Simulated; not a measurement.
# LaTaO4 (Cmc2_1): equation of state

The task here is to estimate one member of a computed series from the others.

Program: an electronic-structure code. Level of theory: DFT PBE, scalar-relativistic, plane waves, PAW. These are calculated values, not measurements.

2 further runs of the same task are left out: 2 that didn't finish.

### The starting structure

The structure is orthorhombic, space group Cmc2_1 (No. 36). Conventional cell: a = 3.969 Å, b = 14.982 Å, c = 5.669 Å, α = 90.00°, β = 90.00°, γ = 90.00°. La (site symmetry m) has 7 O at 2.39 to 2.71 Å as nearest neighbours. Ta (site symmetry m) has 6 O at 1.92 to 2.10 Å as nearest neighbours. O (site symmetry m) is surrounded by 1 Ta at 2.08 Å and 3 La at 2.39 to 2.44 Å. Around O (site symmetry m) lie 1 Ta at 1.92 Å and 3 La at 2.55 to 2.71 Å. Around O (site symmetry m) lie 2 Ta at 2.00 Å and 1 La at 2.69 Å. Around O (site symmetry m) lie 2 Ta at 1.92 to 2.10 Å.

As a file:

```
La Ta O
1.0
     1.98469   -7.49092    0.00000
     1.98469    7.49092    0.00000
     0.00000    0.00000    5.66889
La Ta O
2 2 8
Direct
  0.82453 0.17547 0.82977
  0.17547 0.82453 0.32977
  0.58458 0.41542 0.78111
  0.41542 0.58458 0.28111
  0.69834 0.30166 0.57165
  0.30166 0.69834 0.07165
  0.66346 0.33654 0.04794
  0.33654 0.66346 0.54794
  0.08850 0.91150 0.74554
  0.91150 0.08850 0.24554
  0.52834 0.47166 0.44198
  0.47166 0.52834 0.94198
```

This cell comes from an earlier session at PBE: 14.047 Å³/atom at 0.00 GPa, on a 6×6×4 mesh.

Volume factors to run: 0.980, 1.020, 0.960, 1.040, 1.070, 1.100, 0.945.

The first run:

input.yaml

```yaml
crystal:
  lattice:
    - [1.9713707436, -7.4406476175, 0.0]
    - [1.9713707436, 7.4406476175, 0.0]
    - [0.0, 0.0, 5.6308458025]
  atoms:
    - { symbol: La, position: [0.8245263226, 0.1754736774, 0.8297735888] }
    - { symbol: La, position: [0.1754736774, 0.8245263226, 0.3297735888] }
    - { symbol: Ta, position: [0.5845755208, 0.4154244792, 0.7811135752] }
    - { symbol: Ta, position: [0.4154244792, 0.5845755208, 0.2811135752] }
    - { symbol: O, position: [0.6983404506, 0.3016595494, 0.5716547241] }
    - { symbol: O, position: [0.3016595494, 0.6983404506, 0.0716547241] }
    - { symbol: O, position: [0.66346101, 0.33653899, 0.0479373374] }
    - { symbol: O, position: [0.33653899, 0.66346101, 0.5479373374] }
    - { symbol: O, position: [0.0884980435, 0.9115019565, 0.7455413391] }
    - { symbol: O, position: [0.9115019565, 0.0884980435, 0.2455413391] }
    - { symbol: O, position: [0.528336053, 0.471663947, 0.4419794353] }
    - { symbol: O, position: [0.471663947, 0.528336053, 0.9419794353] }
basis:
  ecutwfc: 420
  ecutrho_ratio: 4
kpoints:
  mp_grid: { grid: [6, 6, 4] }
hamiltonian:
  xc: pbe
scf:
  occupations: { method: gaussian, width: 0.05 }
output:
  forces: true
  stress: true
  eigenvalues: true
relax:
  f_tol: 0.01
  max_steps: 40
  cell: { stress_tol: 0.1, fix: [volume] }
```

Command:

```
> dft run input.yaml --threads 4 --pin off --max-ram 8192MiB --backend cpu --events-out ev --progress --plain --runs-dir out
```

Among the steps run: Scaling the volume by 0.980; Scaling the volume by 1.020; At 0.960 of the relaxed volume; Volume × 1.040; Volume × 1.070; At 1.100 of the relaxed volume; At 0.945 of the relaxed volume.

One of the session's tables, all rows but one given; the rest of the session is left out.

It belongs to the step «Energy and pressure against volume». 

| volume (Å³/atom) | energy (meV/atom) | pressure (GPa) | gap (eV) |
| --- | --- | --- | --- |
| 13.274 | 16.00 | 7.06 | 3.29 |
| 13.485 | 8.16 | 4.91 | 3.37 |
| 13.766 | ? | ? | ? |
| 14.047 | 0.00 | 0.00 | 3.48 |
| 14.328 | 1.72 | -1.93 | 3.47 |
| 14.609 | 6.51 | -3.54 | 3.44 |
| 15.030 | 18.36 | -5.48 | 3.35 |
| 15.451 | 34.89 | -7.21 | 3.25 |

**Question.** Estimate the row for volume (Å³/atom) = 13.766.

Worked estimate for «energy (meV/atom)». A straight line through the neighbours (13.485, 8.16) and (14.047, 0.00) gives 8.16 + (0.00 − 8.16) × (13.766 − 13.485) / (14.047 − 13.485) = 4.08; a parabola fitted to 4 rows on both sides gives 2.02.

**Answer.** energy (meV/atom): 1.95; pressure (GPa): 2.32; gap (eV): 3.43. In «energy (meV/atom)» the line misses by +2.13 and the parabola by +0.07.

Wall-clock times with 12 atoms in the input, where recorded: PBE single point, 83 s; PBE fixed-volume relaxation (7 runs), 84 s to 2.5 min each. They ran on 4 threads of Arm Neoverse V2. The times give a sense of scale, and aren't a controlled comparison. The hosts were shared with other jobs. The program was a development build.
